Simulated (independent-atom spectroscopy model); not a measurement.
**Simulated characterisation of RbHS**

Density 2.47 g/cm³ (from a DFT-relaxed cell); formula mass 119 g/mol; mass fractions Rb 72.1 %, H 0.9 %, S 27.0 %.

**Photon attenuation.** Calculated by the mixture rule from the Elam, Ravel and Sieber tables (narrow beam).

| hν (keV) | μ/ρ (cm²/g) | half-value layer (mm) | photo (%) | coherent (%) | incoherent (%) |
| --- | --- | --- | --- | --- | --- |
| 2.66 | 1858 | 0.00151 | 99.8 | 0.2 | 0.0 |
| 17.48 | 63.73 | 0.0440 | 98.6 | 1.3 | 0.2 |
| 20 | 44.93 | 0.0625 | 98.3 | 1.5 | 0.2 |
| 30 | 15.06 | 0.186 | 96.7 | 2.5 | 0.8 |
| 40 | 6.837 | 0.410 | 94.6 | 3.5 | 1.9 |
| 50 | 3.707 | 0.757 | 92.0 | 4.5 | 3.5 |
| 100 | 0.6195 | 4.53 | 71.6 | 8.1 | 20.3 |
| 200 | 0.1786 | 15.7 | 31.4 | 7.9 | 60.7 |
| 214 | 0.1647 | 17.0 | 27.9 | 7.5 | 64.6 |
| 267 | 0.1315 | 21.3 | 18.3 | 6.1 | 75.5 |

**Electron-excited X-ray lines.** Line intensities are computed for a thin foil, without absorption or detector efficiency. Only a fixed set of main lines is modelled (Kα, Kβ; from Sc Lℓ, Lη, Lα, Lβ1-4,6,15, Lγ1-3; from Gd Mα and Mβ, which are rough), and Siegbahn partners within 80 eV are merged at their weighted mean. Lines under 0.5 % are left out.

Conditions: 200 keV beam, spectrum up to 20 keV.

```csv
energy (keV),assignment,relative intensity
1.482,Rb Lℓ,4.1
1.542,Rb Lη,1.5
1.694,"Rb Lα1,2",100.0
1.752,Rb Lβ1,42.9
1.775,Rb Lβ6,0.55
1.823,"Rb Lβ3,4",5.9
2.051,"Rb Lγ2,3",0.66
2.307,"S Kα1,2",88.7
2.464,"S Kβ1,3",5.5
13.375,"Rb Kα1,2",61.9
14.958,"Rb Kβ1,3",9.6
15.185,Rb Kβ2,1.1
```

**Photoelectron survey.** Simulated survey. Each area is atoms × Dirac-Hartree-Slater cross section × dipole angular factor (unpolarised light) × TPP-2M mean free path, with flat transmission and tabulated elemental binding energies, so there are no chemical shifts. The TPP-2M gap parameter is set to 0, which shortens the paths if the solid is an insulator. Listed are full shells bound by more than 14 eV, with kinetic energy above 150 eV and area above 1 % of the strongest (a doublet is listed only if both partners pass the cuts on binding and kinetic energy, and then whole if its stronger partner passes 1 %); Auger lines and the 2s levels of N, O and F are left out, and shallow levels are bands in real solids.

Conditions: photon energy 1486.7 eV, 90° between source and analyser.

```csv
binding energy (eV),assignment,relative intensity
15.3,Rb 4p3/2,11.6
16.3,Rb 4p1/2,6.1
30.5,Rb 4s,7.5
112.0,Rb 3d5/2,60.9
113.0,Rb 3d3/2,42.0
162.5,S 2p3/2,26.3
163.6,S 2p1/2,13.4
230.9,S 2s,38.5
239.1,Rb 3p3/2,100.0
248.7,Rb 3p1/2,51.2
326.7,Rb 3s,44.9
```

**Electron mean free paths.** Calculated: TPP-2M for λ, Dirac partial waves of free atoms for elastic scattering, and the effective attenuation length L = λ(1 − 0.738 ω), ω being the single-scattering albedo. The TPP-2M gap parameter is set to 0, which shortens the paths if the solid is an insulator. Both formulas are extrapolated above 2 keV.

TPP-2M valence count per formula unit: 8; free-electron plasmon energy 11.8 eV.

```
energy (eV)  inelastic λ (nm)  elastic (nm)  transport (nm)  albedo  attenuation length (nm)
        100             0.573         0.508            1.73   0.249                    0.468
        151             0.716         0.667            2.24   0.242                    0.588
        500              1.60          1.35            6.05   0.209                     1.35
       1200              3.14          2.26            17.6   0.152                     2.79
       2000              4.73          3.11            35.2   0.119                     4.32
       3000              6.60          4.07            63.2   0.095                     6.14
       5000              10.1          5.80             137   0.069                     9.61
       8930              16.6          8.88             342   0.046                     16.0
```
